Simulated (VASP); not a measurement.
# H4CN2O (P-42_1m) in VASP: a series of runs

The runs below take H4CN2O through electric field gradients, with PBE, r2SCAN.

Program: VASP 6.6.1. These are calculated values, not measurements. Logs are shortened: lines on timing, memory, paths and dates and some standing lists are left out, and cuts for length are marked.

**1. The crystal as given**

Symmetry: P-42_1m, No. 113, tetragonal system. Conventional cell: a = 5.578 Å, b = 5.578 Å, c = 4.686 Å, α = 90.00°, β = 90.00°, γ = 90.00°. H (site symmetry m) is surrounded by 1 N at 1.00 Å. H (site symmetry m) is surrounded by 1 N at 1.00 Å. C (site symmetry 2mm) has 1 O at 1.26 Å and 2 N at 1.34 Å as nearest neighbours. N (site symmetry m) is surrounded by 2 H at 1.00 Å. O (site symmetry 2mm) is surrounded by 1 C at 1.26 Å.

**2. Electric field gradients, PBE**

File INCAR:

```
SYSTEM = H4CN2O
PREC = Accurate
ENCUT = 520
EDIFF = 1E-8
ISMEAR = -1
SIGMA = 0.02
LREAL = Auto
LASPH = .True.
NELM = 100
ALGO = Normal
ISIF = 2
LWAVE = .False.
LCHARG = .False.
GGA = PE
LEFG = .True.
NBANDS = 38
```

File KPOINTS:

```
regular mesh
0
Gamma
  4 4 5
  0 0 0
```

File POSCAR:

```
H4CN2O
1.0
    5.5780000000      0.0000000000      0.0000000000
    0.0000000000      5.5780000000      0.0000000000
    0.0000000000      0.0000000000      4.6860000000
H C N O
8 2 4 2
Direct
    0.2547000000      0.7547000000      0.2852000000
    0.7547000000      0.7453000000      0.7148000000
    0.7453000000      0.2453000000      0.2852000000
    0.2453000000      0.2547000000      0.7148000000
    0.1427000000      0.6427000000      0.9649000000
    0.6427000000      0.8573000000      0.0351000000
    0.8573000000      0.3573000000      0.9649000000
    0.3573000000      0.1427000000      0.0351000000
    0.0000000000      0.5000000000      0.3282500000
    0.5000000000      0.0000000000      0.6717500000
    0.1447700000      0.6447700000      0.1785200000
    0.6447700000      0.8552300000      0.8214800000
    0.8552300000      0.3552300000      0.1785200000
    0.3552300000      0.1447700000      0.8214800000
    0.0000000000      0.5000000000      0.5962400000
    0.5000000000      0.0000000000      0.4037600000
```

Potentials or basis: VASP PAW PBE potentials, release 64 (H, C, N, O).

On the command line:

```sh
$ cat potpaw_PBE.64/H/POTCAR potpaw_PBE.64/C/POTCAR potpaw_PBE.64/N/POTCAR potpaw_PBE.64/O/POTCAR > POTCAR
$ mpirun -np 1 vasp_std > vasp.out
```

OUTCAR:

```text
SYSTEM = H4CN2O
   PREC = Accurate
   ENCUT = 520
   EDIFF = 1E-8
   ISMEAR = -1
   LREAL = Auto
   LASPH = .True.
   NELM = 100
   ISIF = 2
   GGA = PE

 ion  position               nearest neighbor table
   1  0.255  0.755  0.285-  11 1.00
   2  0.755  0.745  0.715-  12 1.00
   3  0.745  0.245  0.285-  13 1.00
   4  0.245  0.255  0.715-  14 1.00
   5  0.143  0.643  0.965-  11 1.00
   6  0.643  0.857  0.035-  12 1.00
   7  0.857  0.357  0.965-  13 1.00
   8  0.357  0.143  0.035-  14 1.00
   9  0.000  0.500  0.328-  15 1.26  13 1.34  11 1.34
  10  0.500  0.000  0.672-  16 1.26  14 1.34  12 1.34
  11  0.145  0.645  0.179-   1 1.00   5 1.00   9 1.34
  12  0.645  0.855  0.821-   2 1.00   6 1.00  10 1.34
  13  0.855  0.355  0.179-   3 1.00   7 1.00   9 1.34
  14  0.355  0.145  0.821-   4 1.00   8 1.00  10 1.34
  15  0.000  0.500  0.596-   9 1.26
  16  0.500  0.000  0.404-  10 1.26

  LATTYP: Found a simple tetragonal cell.
 ALAT       =     5.5780000000
 C/A-ratio  =     0.8400860523

  Lattice vectors:

 A1 = (   5.5780000000,   0.0000000000,   0.0000000000)
 A2 = (   0.0000000000,   5.5780000000,   0.0000000000)
 A3 = (   0.0000000000,   0.0000000000,   4.6860000000)

Analysis of symmetry for initial positions (statically):
=====================================================================
 Subroutine PRICEL returns:
 Original cell was already a primitive cell.

 Routine SETGRP: Setting up the symmetry group for a
 simple tetragonal supercell.

 Subroutine GETGRP returns: Found  8 space group operations
 (whereof  4 operations were pure point group operations)
 out of a pool of 16 trial point group operations.

The static configuration has the point symmetry S_4 .
 The point group associated with its full space group is D_2d.

Analysis of symmetry for dynamics (positions and initial velocities):
=====================================================================
 Subroutine PRICEL returns:
 Original cell was already a primitive cell.

 Routine SETGRP: Setting up the symmetry group for a
 simple tetragonal supercell.

 Subroutine GETGRP returns: Found  8 space group operations
 (whereof  4 operations were pure point group operations)
 out of a pool of 16 trial point group operations.

The dynamic configuration has the point symmetry S_4 .
 The point group associated with its full space group is D_2d.

 Subroutine INISYM returns: Found  8 space group operations
 (whereof  4 operations are pure point group operations),
 and found     1 'primitive' translations

----------------------------------------------------------------------------------------

                                     Primitive cell

  volume of cell :     145.8006

  direct lattice vectors                    reciprocal lattice vectors
     5.578000000  0.000000000  0.000000000     0.179275726  0.000000000  0.000000000
     0.000000000  5.578000000  0.000000000     0.000000000  0.179275726  0.000000000
     0.000000000  0.000000000  4.686000000     0.000000000  0.000000000  0.213401622

  length of vectors
     5.578000000  5.578000000  4.686000000     0.179275726  0.179275726  0.213401622

  position of ions in fractional coordinates (direct lattice)
     0.254700000  0.754700000  0.285200000
     0.754700000  0.745300000  0.714800000
     0.745300000  0.245300000  0.285200000
     0.245300000  0.254700000  0.714800000
     0.142700000  0.642700000  0.964900000
     0.642700000  0.857300000  0.035100000
[... 8 lines left out ...]
     0.000000000  0.500000000  0.596240000
     0.500000000  0.000000000  0.403760000

  ion indices of the primitive-cell ions
   primitive index   ion index
                 1           1
                 2           2
                 3           3
[... 79 lines left out ...]
   LREAL  =      T    real-space projection
   EDIFFG = 0.1E-06   stopping-criterion for IOM
   NSW    =      0    number of steps for IOM
   IBRION =     -1    ionic relax: 0-MD 1-quasi-New 2-CG
   NFREE  =      0    steps in history (QN), initial steepest desc. (CG)
   ISIF   =      2    stress and relaxation
   ISYM   =      2    0-nonsym 1-usesym 2-fastsym
   POTIM  = 0.5000    time-step for ionic-motion
   TEBEG  =    0.0;   TEEND  =   0.0 temperature during run
   PSTRESS=    0.0 pullay stress
   NELECT =      48.0000    total number of electrons
   NUPDOWN=      -1.0000    fix difference up-down
   EMIN   =  10.00;   EMAX   =-10.00  energy-range for DOS
   EFERMI =   0.00;   METHOD = LEGACY
   ISMEAR =    -1;   SIGMA  =   0.02  broadening in eV -4-tet -1-fermi 0-gaus
   EFERMI_NEDOS =   21; number of points for ismear=-14 and -15
   IALGO  =     38    algorithm
   IMIX   =      4    mixing-type and parameters
     AMIX     =   0.40;   BMIX     =  1.00
     AMIX_MAG =   1.60;   BMIX_MAG =  1.00
  volume/ion in A,a.u.               =       9.11        61.49
  Fermi-wavevector in a.u.,A,eV,Ry     =   1.130409  2.136163 17.385847  1.277824
  Thomas-Fermi vector in A             =   2.267105
   LORBIT       =      0    0 simple, 1 ext, 2 COOP (PROOUT), +10 PAW based schemes
   GGA     = PE    functional components
   LHFCALC =     F    Hartree Fock is set to
   AEXX    =    0.0000 exact exchange contribution
   IVDW    =     0    specifies the selected vdW correction
   LEPSILON=     F    determine dielectric tensor
   LRPA    =     F    only Hartree local field effects (RPA)
 non-spin polarized calculation
  energy-cutoff  :      520.00
  volume of cell :      145.80
 maximum number of plane-waves:      3957
 NGX is ok and might be reduce to    42
   NGX = 21   NGY = 21   NGZ = 17

 number of electron      47.9999985 magnetization

 Free energy of the ion-electron system (eV)
  ---------------------------------------------------
  ext. energy  EPLUGINS =         0.00000000
  ---------------------------------------------------
  free energy    TOTEN  =       -97.26464714 eV

  energy without entropy =      -97.26464714  energy(sigma->0) =      -97.26464714

 E-fermi :  -0.7186     XC(G=0):  -7.9050

 val. band max:       -1.1794177589   @ k =   0.0000   0.0000   0.0000
 cond. band min:       4.0053141072   @ k =   0.0000   0.0000   0.0000
 fundamental gap:      5.1847318661
 Fermi energy:        -0.7185945463

 k-point     1 :       0.0000    0.0000    0.0000
  band No.  band energies     occupation
      1     -21.7726      2.00000
      2     -21.5884      2.00000
      3     -18.2231      2.00000
      4     -18.1899      2.00000
      5     -17.1513      2.00000
      6     -17.1513      2.00000
[... 691 lines left out ...]
     35      10.6422      0.00000
     36      10.6422      0.00000
 [bands above 36 left out]

------------------------ aborting loop because EDIFF is reached ----------------------------------------

  FORCE on cell =-STRESS in cart. coord.  units (eV):
  Direction    XX          YY          ZZ          XY          YZ          ZX
  --------------------------------------------------------------------------------------
  -------------------------------------------------------------------------------------
  Total        3.4999785      3.4999785      7.9345091      0.0000000      0.0000000      0.0000000
  in kB       38.4606532     38.4606532     87.1909360      0.0000000      0.0000000      0.0000000
  external PRESSURE =      54.7040808 kB  Pullay stress =       0.0000000 kB

 VOLUME and BASIS-vectors are now :
 -----------------------------------------------------------------------------
  energy-cutoff  :      520.00
  volume of cell :      145.80
      direct lattice vectors                 reciprocal lattice vectors
     5.578000000  0.000000000  0.000000000     0.179275726  0.000000000  0.000000000
     0.000000000  5.578000000  0.000000000     0.000000000  0.179275726  0.000000000
     0.000000000  0.000000000  4.686000000     0.000000000  0.000000000  0.213401622

 POSITION                                       TOTAL-FORCE (eV/Angst)
 -----------------------------------------------------------------------------------
      1.42072      4.20972      1.33645         0.536319      0.536319      0.246350
      4.20972      4.15728      3.34955         0.536319     -0.536319     -0.246350
      4.15728      1.36828      1.33645        -0.536319     -0.536319      0.246350
      1.36828      1.42072      3.34955        -0.536319      0.536319     -0.246350
      0.79598      3.58498      4.52152         0.041900      0.041900     -0.747131
      3.58498      4.78202      0.16448         0.041900     -0.041900      0.747131
[... 8 lines left out ...]
      0.00000      2.78900      2.79398        -0.000000      0.000000      1.269461
      2.78900      0.00000      1.89202        -0.000000      0.000000     -1.269461
 -----------------------------------------------------------------------------------
    total drift:                                0.000000      0.000000      0.000000

  FREE ENERGIE OF THE ION-ELECTRON SYSTEM (eV)
  ---------------------------------------------------
  free  energy   TOTEN  =       -97.2646471410 eV

  energy  without entropy=      -97.2646471410  energy(sigma->0) =      -97.26464714

 Electric field gradients (V/A^2)
---------------------------------------------------------------------
 ion       V_xx      V_yy      V_zz      V_xy      V_xz      V_yz
---------------------------------------------------------------------
   1       1.003     1.003    -2.007    22.909    16.289    16.289
   2       1.003     1.003    -2.007   -22.909   -16.289    16.289
   3       1.003     1.003    -2.007    22.909   -16.289   -16.289
   4       1.003     1.003    -2.007   -22.909    16.289   -16.289
   5     -18.741   -18.741    37.481     3.192     0.047     0.047
   6     -18.741   -18.741    37.481    -3.192    -0.047     0.047
[... 8 lines left out ...]
  15     -59.099   -59.099   118.197   -63.067     0.000    -0.000
  16     -59.099   -59.099   118.197    63.067     0.000     0.000
---------------------------------------------------------------------

 Electric field gradients after diagonalization (V/A^2)
 (convention: |V_zz| > |V_xx| > |V_yy|)
----------------------------------------------------------------------
 ion       V_xx      V_yy      V_zz     asymmetry (V_yy - V_xx)/ V_zz
----------------------------------------------------------------------
   1     -21.906   -15.479    37.385       0.172
   2     -21.906   -15.479    37.385       0.172
   3     -21.906   -15.479    37.385       0.172
   4     -21.906   -15.479    37.385       0.172
   5     -21.932   -15.549    37.481       0.170
   6     -21.932   -15.549    37.481       0.170
[... 8 lines left out ...]
  15     118.197     3.968  -122.165       0.935
  16     118.197     3.968  -122.165       0.935
----------------------------------------------------------------------

           NMR quadrupolar parameters

 Cq : quadrupolar parameter    Cq=e*Q*V_zz/h
 eta: asymmetry parameters     (V_yy - V_xx)/ V_zz
 Q  : nuclear electric quadrupole moment in mb (millibarn)
----------------------------------------------------------------------
 ion       Cq(MHz)       eta       Q (mb)
----------------------------------------------------------------------
   1       0.090       0.172       1.000
   2       0.090       0.172       1.000
   3       0.090       0.172       1.000
   4       0.090       0.172       1.000
   5       0.091       0.170       1.000
   6       0.091       0.170       1.000
[... 8 lines left out ...]
  15      -0.295       0.935       1.000
  16      -0.295       0.935       1.000
----------------------------------------------------------------------
```

It took 2.4 min on 1 thread of Intel Xeon Platinum 8259CL at 2.50GHz (Skylake/Cascade Lake), shared host; peak memory 0.26 GiB.

What came out:

```
Free energy            : -97.2646 eV
Pressure               : 5.5 GPa
Largest force          : 1.269 eV/Å
Band gap on the k mesh : 5.18 eV, direct
```

Forces on the atoms (eV/Å):
```
H    0.536  0.536  0.246
H    0.536 -0.536 -0.246
H   -0.536 -0.536  0.246
H   -0.536  0.536 -0.246
H    0.042  0.042 -0.747
H    0.042 -0.042  0.747
H   -0.042 -0.042 -0.747
H   -0.042  0.042  0.747
C    0.000  0.000 -0.707
C    0.000  0.000  0.707
N   -0.109 -0.109  0.208
N   -0.109  0.109 -0.208
N    0.109  0.109  0.208
N    0.109 -0.109 -0.208
O    0.000  0.000  1.269
O    0.000  0.000 -1.269
```

Stress tensor (GPa, compression positive):
```
3.85 0.00 0.00
0.00 3.85 0.00
0.00 0.00 8.72
```

Levels at points of the mesh, in eV from the valence-band top:
```
           k point  band 22  band 23  band 24  band 25  band 26  band 27
(0.00, 0.00, 0.00)    -0.61    -0.61     0.00     5.18     6.02     6.02
(0.50, 0.00, 0.00)    -0.73    -0.31    -0.31     5.76     5.76     6.81
(0.50, 0.50, 0.00)    -0.65    -0.24    -0.24     5.63     5.63     7.20
```

Electric field gradients, principal values (V/Å²):
```csv
atom,Vxx,Vyy,Vzz
1 H,-15.479,-21.906,37.385
2 H,-15.479,-21.906,37.385
3 H,-15.479,-21.906,37.385
4 H,-15.479,-21.906,37.385
5 H,-15.549,-21.932,37.481
6 H,-15.549,-21.932,37.481
7 H,-15.549,-21.932,37.481
8 H,-15.549,-21.932,37.481
9 C,-16.110,-18.750,34.860
10 C,-16.110,-18.750,34.860
11 N,26.451,48.127,-74.577
12 N,26.451,48.127,-74.577
13 N,26.451,48.127,-74.577
14 N,26.451,48.127,-74.577
15 O,3.968,118.197,-122.165
16 O,3.968,118.197,-122.165
```

Caveat: the standard files for N, O and F lose accuracy on very short bonds; an odd mesh through Γ misses points on the zone boundary, where band edges often lie; forces of over 1 eV/Å show positions far from the minimum, so gaps and moduli don't describe the material at rest.

(Continued in part 2 of 3.)
